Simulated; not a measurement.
A run of the program is set up as follows.

input.yaml

```yaml
crystal:
  lattice:
    - [0.0, 2.625, 2.625]
    - [2.625, 0.0, 2.625]
    - [2.625, 2.625, 0.0]
  atoms:
    - { symbol: Zr, position: [0.0, 0.0, 0.0] }
    - { symbol: S, position: [0.5, 0.5, 0.5] }
hamiltonian:
  xc: pbe
  pseudopotentials: { kind: paw }
kpoints:
  mp_grid: { grid: [9, 9, 9] }
scf:
  occupations: { method: gaussian, width: 0.016 }
output:
  forces: true
  stress: true
  eigenvalues: true
```

Potentials or basis: built-in PAW.

The run is started by

```bash
$ dft run input.yaml --threads 2 --pin off --max-ram 5632MiB --backend cpu --events-out ev --progress --plain --runs-dir out
```

**Question.** What does it give for the pressure?

**Answer.** -1.7 GPa.

**Question.** Estimate the band gap on the k mesh.

**Answer.** None (metal or under the smearing width).

Time and hardware: a run of the PBE single point behind this (2 atoms in its input) took 0.95 s (wall time) on 2 threads of Arm Neoverse V1, with a peak memory of 0.3 GiB. The host was shared, so the time is rough. The program was a development build.
